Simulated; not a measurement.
# GaSe: convergence and cost, part 3 of 4

This session on GaSe sets out to make a base run at the listed cell, then test the occupation rule and width.

DFT PBE, scalar-relativistic, plane waves, PAW. Earlier steps stand in the parts before.

### Step 7. Occupation rule and width: Methfessel–Paxton 0.15000000000000002 eV

File input.yaml:

```yaml
crystal:
  lattice:
    - [1.8870902652, 1.0895120726, 8.7046986292]
    - [-1.8870902652, 1.0895120726, 8.7046986292]
    - [0.0, -2.1790241452, 8.7046986292]
  atoms:
    - { symbol: Ga, position: [0.95318656, 0.95318656, 0.95318656] }
    - { symbol: Ga, position: [0.04646048, 0.04646048, 0.04646048] }
    - { symbol: Se, position: [0.24232763, 0.24232763, 0.24232763] }
    - { symbol: Se, position: [0.42402533, 0.42402533, 0.42402533] }
basis:
  ecutwfc: 420
kpoints:
  mp_grid: { grid: [9, 9, 9] }
hamiltonian:
  xc: pbe
scf:
  occupations: { method: methfessel_paxton, width: 0.15 }
output:
  forces: true
  stress: true
  eigenvalues: true
```

What it wrote:

```text
Warning: RAYON_NUM_THREADS=2 ignored (pool sized by the plan → 2); use --threads N
basis.fft_grid_basis auto: the FFT boxes are laid along the combinations [[1, 0, -1], [0, 1, -1], [0, 0, 1]] of the cell's own vectors, 3.774, 3.774 and 8.973 Å long. The dense box has 27×27×60 points. Along the cell's own vectors, as sized, it would have 60×60×60, 4.94 times as many. Of the 6 symmetry operations that the crystal satisfies within crystal.symmetry.tolerance (time reversal apart; of a slab, those that keep its plane) the dense box along the cell's own vectors carries 6, and the one as laid loses 4 of those. basis.fft_grid_basis: typed keeps the cell's own vectors: state it where this run's energies or levels are differenced outside the engine with another run's, or held beside a run that keeps those vectors.
Engine: dft, aarch64-unknown-linux-gnu
Pseudopotentials: kind: paw
Pseudopotential: Ga, paw, valence charge 13, recommended cutoff 420 eV (normal), Ga.paw
Pseudopotential: Se, paw, valence charge 16, recommended cutoff 420 eV (normal), Se.paw
Functional definition: PBE
  parameter kappa = 0.804
  parameter beta = 0.06672455060314922
  exchange = pbe_x(kappa = kappa, mu = beta*pi^2/3)
  correlation = pbe_c(beta = beta)
Crystal: 4 atoms, lattice volume = 107.382 Å³
Basis set: ecut = 420 eV, 2111 PW (Γ), FFT grids on a1−a3, a2−a3, a3, exchange–correlation on 54×54×120 points (8 copies of the dense FFT grid, shifted against one another)
Bands: 35, of which v1, the nominal top of the filled ones, is band 29 counted from 1 (28 counted from 0)
Symmetry: 6 space group operations
Space group: R3m (ITA 160), of the structure as read, at distance tolerance 4.8e-5 Å
k-points: 85 of 729 (time reversal used)
Non-local potential: Ga, projectors of the file, l = 0: 2, l = 1: 2, l = 2: 3, l = 3: 1
Non-local potential: Se, projectors of the file, l = 0: 2, l = 1: 2, l = 2: 3, l = 3: 1
PAW form: soft (Blöchl's): semilocal exchange-correlation on the pseudo side does not see the compensation charge
PAW one-centre angular grid: Ga, 590 points (default); XC on 64 Gauss nodes
PAW one-centre angular grid: Se, 590 points (default); XC on 64 Gauss nodes
Initial density: superposition of atomic densities (neutral atoms: chi_scale 0, normalization atom), corrected by the library's trained network
Initial wavefunctions: pseudopotential atomic-orbital guess
Functional: x = pbe(κ = 0.804, μ = 0.2195149727645171), c = pbe(β = 0.06672455060314922)
SCF iter   1: F=—  HF=-18506.554619 eV  |F-HF|=—  |Δ(HF+E_count)|=         —  Δρ=1.72e-3  dr2=2.43e-3  ethr=1.77e-3  ⟨swp⟩=5.3  Hψ=11199  notcnv=0
preconditioner: auto → Resta (q_TF=auto, 2.462 Å⁻¹)  ε∞=3.3  [insulator: Δε(μ)=1.384 eV  Ē_g=14.587 eV  σ=0.150 eV  W_gap=1.00  n_scr=30 (ndim 8)  ℏωp=22.1 eV  f_vac=0.184  D(μ)=-0.00/eV (n_scr^D=0)  ε∞_Penn≈3.3]
SCF iter   2: F=—  HF=-18506.552872 eV  |F-HF|=—  |Δ(HF+E_count)|=   1.75e-3  S|Δr|=    0.00e0  Δρ=1.01e-3  dr2=8.58e-4  ethr=4.20e-6  ⟨swp⟩=2.3  Hψ=5941  notcnv=0
SCF iter   3: F=—  HF=-18506.552835 eV  |F-HF|=—  |Δ(HF+E_count)|=   3.70e-5  S|Δr|=    0.00e0  Δρ=4.17e-4  dr2=1.51e-4  ethr=1.48e-6  ⟨swp⟩=2.0  Hψ=4494  notcnv=0
automatic band count: iteration 3 solves 34 bands in place of 35: the levels show a gap, and the empty bands left out lie too high to hold charge; the band table lists the bands solved (type scf.n_extra_bands for more)
SCF iter   4: F=—  HF=-18506.552868 eV  |F-HF|=—  |Δ(HF+E_count)|=   3.34e-5  S|Δr|=    0.00e0  Δρ=1.41e-4  dr2=1.21e-5  ethr=2.60e-7  ⟨swp⟩=2.0  Hψ=4492  notcnv=0
SCF iter   5: F=—  HF=-18506.552892 eV  |F-HF|=—  |Δ(HF+E_count)|=   2.42e-5  S|Δr|=    0.00e0  Δρ=4.29e-5  dr2=2.45e-6  ethr=2.08e-8  ⟨swp⟩=2.0  Hψ=5344  notcnv=0
SCF iter   6: F=—  HF=-18506.552894 eV  |F-HF|=—  |Δ(HF+E_count)|=   2.05e-6  S|Δr|=    0.00e0  Δρ=1.51e-5  dr2=4.40e-7  ethr=4.22e-9  ⟨swp⟩=3.0  Hψ=5422  notcnv=0
SCF iter   7: F=-18506.552895 eV  HF=-18506.552895 eV  |F-HF|=4.24e-8  |Δ(HF+E_count)|=   3.84e-7  S|Δr|=    0.00e0  Δρ=3.92e-6  dr2=2.01e-8  ethr=1.72e-10  ⟨swp⟩=6.2  Hψ=13192  notcnv=0
SCF 1 converged in 7 iterations: F = -18506.552895 eV  dr2 = 2.01e-8
SCF converged after 7 iterations
Stability not checked: this state was not tested for a lower state beside it, because cold or Methfessel-Paxton smearing, or corrected tetrahedra, fill the levels in a way that the test cannot read (fill_not_monotonic; see scf.lower_state_search)
Free energy (F): -18506.552895 eV
Harris-Foulkes:  -18506.552895 eV  (|F-HF|=4.24e-8)
Internal energy: -18506.552895 eV  (E = F + TS)
E sigma→0 (E₀):  -18506.552895 eV
Fermi energy:    6.578618 eV
Step filling:    the computed levels leave a gap of 1.3843 eV = 9.2 smearing widths at the electron count; against every level under it full and every level over it empty, smearing changes F+E_penalty+E_count by +2.34e-10 meV and its σ→0 estimate by -2.32e-9 meV
--- Per-component energies (eV) ---
  E_band       = -993.607101
  E_kinetic    = 467.954054
  E_local      = -10436.680973  (includes V_loc(G=0)·N_el)
  E_nonlocal   = -342.373969
  E_hartree    = 5006.465322
  E_xc         = -346.377364
  E_vxc        = -311.900785  (∫ρ·V_xc dr)
  E_paw        = -7799.694019  (= ΣΔE_a)
  E_vpaw       = -383.540982  (= ΣTr[D̂ρ^β])
  E_aug_tail   = -0.001390  (compensation charges beyond the density's cutoff)
  E_ewald      = -5055.844555
  E_smearing   = 0.000000  (= −TS)
  E_closure    = -0.000000  (closes the sum)
  Σ components = -18506.552895   (vs F -18506.552895, Δ=0.00e0)
--- Forces (eV/Å), atoms counted from 1 ---
  atom   1  Ga     0.00000000    -0.00000000     0.06940636
  atom   2  Ga     0.00000000    -0.00000000    -0.06213609
  atom   3  Se     0.00000000     0.00000000    -0.27974919
  atom   4  Se     0.00000000     0.00000000     0.27248031
  max |Σ_I F_I| component: 1.39e-6 eV/Å
--- Stress (GPa, compression-positive) ---
        1.879346       0.000000      -0.000000
        0.000000       1.879346      -0.000000
       -0.000000      -0.000000       1.889715
  P = ⅓ Tr σ = 1.8828 GPa (18.828 kbar)
--- Band table (eV; the first three rows and the last of 85) ---
  k-point 0: bands = ["-41.4525", "-41.4525", "-41.4497", "-41.4497", "-41.4066", "-41.4066", "-41.4041", "-41.4041", "-41.3903", "-41.3880", "-8.8893", "-8.7617", "-8.7617", "-8.7008", "-8.7008", "-8.6988", "-8.6988", "-8.5489", "-8.5422", "-8.5422", "-7.8850", "-7.6025", "-0.6452", "2.3966", "4.8694", "4.8694", "4.9790", "4.9790", "5.0048", "7.8147", "8.4389", "10.2307", "10.2307", "11.6250"]
  k-point 1: bands = ["-41.4525", "-41.4524", "-41.4497", "-41.4496", "-41.4066", "-41.4066", "-41.4042", "-41.4042", "-41.3903", "-41.3879", "-8.8909", "-8.7939", "-8.7601", "-8.7388", "-8.7013", "-8.6965", "-8.6949", "-8.5733", "-8.5430", "-8.5000", "-7.7410", "-7.4771", "-0.5764", "2.2955", "3.8949", "4.2618", "4.6658", "4.7976", "5.2333", "8.4517", "9.0161", "9.8236", "10.4615", "11.3095"]
  k-point 2: bands = ["-41.4524", "-41.4522", "-41.4497", "-41.4494", "-41.4067", "-41.4066", "-41.4042", "-41.4042", "-41.3902", "-41.3878", "-8.9080", "-8.8383", "-8.8071", "-8.7576", "-8.7070", "-8.6867", "-8.6823", "-8.5843", "-8.5453", "-8.4629", "-7.3701", "-7.1443", "-0.4831", "1.6379", "2.6373", "3.6313", "4.2270", "4.3975", "5.2573", "8.3539", "8.7205", "10.5371", "10.8369", "11.0123"]
  k-point 84: bands = ["-41.4525", "-41.4524", "-41.4497", "-41.4496", "-41.4066", "-41.4066", "-41.4042", "-41.4042", "-41.3903", "-41.3879", "-8.8906", "-8.7930", "-8.7601", "-8.7401", "-8.7012", "-8.6965", "-8.6949", "-8.5743", "-8.5430", "-8.5003", "-7.6989", "-7.5233", "-0.4560", "1.9457", "4.0118", "4.0751", "4.6428", "4.8230", "5.8761", "8.0489", "9.0279", "9.9353", "10.4407", "11.1701"]
```

Wall time 10 s (2 threads of an Arm CPU, shared host); peak memory 0.5 GiB.

Read-out: -4626.6382 eV/atom at zero smearing, pressure 1.88 GPa, largest force 0.280 eV/Å and a gap of 1.38 eV on the mesh.

### Step 8. Occupation rule and width set to Methfessel–Paxton 0.29000000000000004 eV

Edit input.yaml of step 7 so:

```diff
@@ -17,3 +17,3 @@
 scf:
-  occupations: { method: methfessel_paxton, width: 0.15 }
+  occupations: { method: methfessel_paxton, width: 0.29 }
 output:
```

What it wrote:

```text
Warning: RAYON_NUM_THREADS=2 ignored (pool sized by the plan → 2); use --threads N
basis.fft_grid_basis auto: the FFT boxes are laid along the combinations [[1, 0, -1], [0, 1, -1], [0, 0, 1]] of the cell's own vectors, 3.774, 3.774 and 8.973 Å long. The dense box has 27×27×60 points. Along the cell's own vectors, as sized, it would have 60×60×60, 4.94 times as many. Of the 6 symmetry operations that the crystal satisfies within crystal.symmetry.tolerance (time reversal apart; of a slab, those that keep its plane) the dense box along the cell's own vectors carries 6, and the one as laid loses 4 of those. basis.fft_grid_basis: typed keeps the cell's own vectors: state it where this run's energies or levels are differenced outside the engine with another run's, or held beside a run that keeps those vectors.
Engine: dft, aarch64-unknown-linux-gnu
Pseudopotentials: kind: paw
Pseudopotential: Ga, paw, valence charge 13, recommended cutoff 420 eV (normal), Ga.paw
Pseudopotential: Se, paw, valence charge 16, recommended cutoff 420 eV (normal), Se.paw
Functional definition: PBE
  parameter kappa = 0.804
  parameter beta = 0.06672455060314922
  exchange = pbe_x(kappa = kappa, mu = beta*pi^2/3)
  correlation = pbe_c(beta = beta)
Crystal: 4 atoms, lattice volume = 107.382 Å³
Basis set: ecut = 420 eV, 2111 PW (Γ), FFT grids on a1−a3, a2−a3, a3, exchange–correlation on 54×54×120 points (8 copies of the dense FFT grid, shifted against one another)
Bands: 35, of which v1, the nominal top of the filled ones, is band 29 counted from 1 (28 counted from 0)
Symmetry: 6 space group operations
Space group: R3m (ITA 160), of the structure as read, at distance tolerance 4.8e-5 Å
k-points: 85 of 729 (time reversal used)
Non-local potential: Ga, projectors of the file, l = 0: 2, l = 1: 2, l = 2: 3, l = 3: 1
Non-local potential: Se, projectors of the file, l = 0: 2, l = 1: 2, l = 2: 3, l = 3: 1
PAW form: soft (Blöchl's): semilocal exchange-correlation on the pseudo side does not see the compensation charge
PAW one-centre angular grid: Ga, 590 points (default); XC on 64 Gauss nodes
PAW one-centre angular grid: Se, 590 points (default); XC on 64 Gauss nodes
Initial density: superposition of atomic densities (neutral atoms: chi_scale 0, normalization atom), corrected by the library's trained network
Initial wavefunctions: pseudopotential atomic-orbital guess
Functional: x = pbe(κ = 0.804, μ = 0.2195149727645171), c = pbe(β = 0.06672455060314922)
SCF iter   1: F=—  HF=-18506.554405 eV  |F-HF|=—  |Δ(HF+E_count)|=         —  Δρ=1.74e-3  dr2=2.54e-3  ethr=1.77e-3  ⟨swp⟩=5.1  Hψ=10401  notcnv=0
preconditioner: auto → Resta (q_TF=auto, 2.462 Å⁻¹)  ε∞=3.3  [insulator: Δε(μ)=1.384 eV  Ē_g=14.587 eV  σ=0.290 eV  W_gap=1.01  n_scr=30 (ndim 8)  ℏωp=22.1 eV  f_vac=0.184  D(μ)=-0.00/eV (n_scr^D=0)  ε∞_Penn≈3.3]
SCF iter   2: F=—  HF=-18506.552855 eV  |F-HF|=—  |Δ(HF+E_count)|=   1.55e-3  S|Δr|=    0.00e0  Δρ=9.96e-4  dr2=8.15e-4  ethr=4.39e-6  ⟨swp⟩=2.3  Hψ=6185  notcnv=0
SCF iter   3: F=—  HF=-18506.552828 eV  |F-HF|=—  |Δ(HF+E_count)|=   2.70e-5  S|Δr|=    0.00e0  Δρ=4.12e-4  dr2=1.46e-4  ethr=1.40e-6  ⟨swp⟩=2.0  Hψ=4509  notcnv=0
SCF iter   4: F=—  HF=-18506.552862 eV  |F-HF|=—  |Δ(HF+E_count)|=   3.40e-5  S|Δr|=    0.00e0  Δρ=1.34e-4  dr2=1.23e-5  ethr=2.52e-7  ⟨swp⟩=2.0  Hψ=4509  notcnv=0
SCF iter   5: F=—  HF=-18506.552889 eV  |F-HF|=—  |Δ(HF+E_count)|=   2.70e-5  S|Δr|=    0.00e0  Δρ=4.88e-5  dr2=2.82e-6  ethr=2.13e-8  ⟨swp⟩=2.0  Hψ=5360  notcnv=0
SCF iter   6: F=—  HF=-18506.552891 eV  |F-HF|=—  |Δ(HF+E_count)|=   2.15e-6  S|Δr|=    0.00e0  Δρ=1.54e-5  dr2=4.17e-7  ethr=4.86e-9  ⟨swp⟩=2.0  Hψ=4511  notcnv=0
SCF iter   7: F=-18506.552892 eV  HF=-18506.552892 eV  |F-HF|=3.31e-8  |Δ(HF+E_count)|=   4.38e-7  S|Δr|=    0.00e0  Δρ=3.77e-6  dr2=1.70e-8  ethr=1.72e-10  ⟨swp⟩=9.1  Hψ=14550  notcnv=0
SCF 1 converged in 7 iterations: F = -18506.552892 eV  dr2 = 1.70e-8
SCF converged after 7 iterations
Stability not checked: this state was not tested for a lower state beside it, because cold or Methfessel-Paxton smearing, or corrected tetrahedra, fill the levels in a way that the test cannot read (fill_not_monotonic; see scf.lower_state_search)
Free energy (F): -18506.552892 eV
Harris-Foulkes:  -18506.552892 eV  (|F-HF|=3.31e-8)
Internal energy: -18506.552932 eV  (E = F + TS)
E sigma→0 (E₀):  -18506.552902 eV
Entropy (-TS):   0.000040 eV (0.010 meV/atom)
Fermi energy:    6.627912 eV
Step filling:    the computed levels leave a gap of 1.3842 eV = 4.8 smearing widths at the electron count; against every level under it full and every level over it empty, smearing changes F+E_penalty+E_count by +3.11e-3 meV and its σ→0 estimate by -6.83e-3 meV
--- Per-component energies (eV) ---
  E_band       = -993.605058
  E_kinetic    = 467.953814
  E_local      = -10436.680515  (includes V_loc(G=0)·N_el)
  E_nonlocal   = -342.372173
  E_hartree    = 5006.464934
  E_xc         = -346.377194
  E_vxc        = -311.900597  (∫ρ·V_xc dr)
  E_paw        = -7799.695854  (= ΣΔE_a)
  E_vpaw       = -383.541041  (= ΣTr[D̂ρ^β])
  E_aug_tail   = -0.001390  (compensation charges beyond the density's cutoff)
  E_ewald      = -5055.844555
  E_smearing   = 0.000040  (= −TS)
  E_closure    = -0.000000  (closes the sum)
  Σ components = -18506.552892   (vs F -18506.552892, Δ=0.00e0)
--- Forces (eV/Å), atoms counted from 1 ---
  atom   1  Ga     0.00000000    -0.00000000     0.06946497
  atom   2  Ga     0.00000000    -0.00000000    -0.06219556
  atom   3  Se     0.00000000     0.00000000    -0.27978892
  atom   4  Se     0.00000000     0.00000000     0.27252043
  max |Σ_I F_I| component: 9.24e-7 eV/Å
--- Stress (GPa, compression-positive) ---
        1.879072       0.000000      -0.000000
        0.000000       1.879072      -0.000000
        0.000000      -0.000000       1.889863
  P = ⅓ Tr σ = 1.8827 GPa (18.827 kbar)
--- Band table (eV; the first three rows and the last of 85) ---
  k-point 0: bands = ["-41.4523", "-41.4523", "-41.4496", "-41.4496", "-41.4065", "-41.4065", "-41.4040", "-41.4040", "-41.3902", "-41.3878", "-8.8893", "-8.7618", "-8.7618", "-8.7008", "-8.7008", "-8.6988", "-8.6988", "-8.5489", "-8.5422", "-8.5422", "-7.8850", "-7.6025", "-0.6452", "2.3966", "4.8694", "4.8694", "4.9790", "4.9790", "5.0048", "7.8147", "8.4389", "10.2307", "10.2307", "11.6250", "11.6250"]
  k-point 1: bands = ["-41.4523", "-41.4523", "-41.4496", "-41.4495", "-41.4065", "-41.4065", "-41.4040", "-41.4040", "-41.3901", "-41.3878", "-8.8910", "-8.7939", "-8.7602", "-8.7389", "-8.7013", "-8.6966", "-8.6949", "-8.5733", "-8.5431", "-8.5001", "-7.7410", "-7.4771", "-0.5764", "2.2955", "3.8949", "4.2618", "4.6658", "4.7976", "5.2333", "8.4517", "9.0161", "9.8236", "10.4615", "11.3095", "11.9952"]
  k-point 2: bands = ["-41.4523", "-41.4520", "-41.4495", "-41.4493", "-41.4066", "-41.4065", "-41.4041", "-41.4040", "-41.3900", "-41.3877", "-8.9080", "-8.8383", "-8.8071", "-8.7577", "-8.7071", "-8.6867", "-8.6823", "-8.5843", "-8.5453", "-8.4629", "-7.3701", "-7.1443", "-0.4831", "1.6379", "2.6373", "3.6313", "4.2270", "4.3975", "5.2573", "8.3539", "8.7205", "10.5371", "10.8370", "11.0123", "12.5077"]
  k-point 84: bands = ["-41.4523", "-41.4523", "-41.4496", "-41.4495", "-41.4065", "-41.4065", "-41.4040", "-41.4040", "-41.3901", "-41.3878", "-8.8906", "-8.7930", "-8.7602", "-8.7402", "-8.7013", "-8.6965", "-8.6949", "-8.5744", "-8.5431", "-8.5004", "-7.6988", "-7.5232", "-0.4560", "1.9457", "4.0118", "4.0751", "4.6428", "4.8230", "5.8761", "8.0489", "9.0279", "9.9353", "10.4407", "11.1701", "12.0237"]
```

Run time: 10 s. Hardware: 2 threads of an Arm CPU, shared host; peak memory 0.5 GiB.

Result: -4626.6382 eV/atom at zero smearing, pressure 1.88 GPa, largest force 0.280 eV/Å and a gap of 1.38 eV on the mesh.

[end of part 3 of 4]
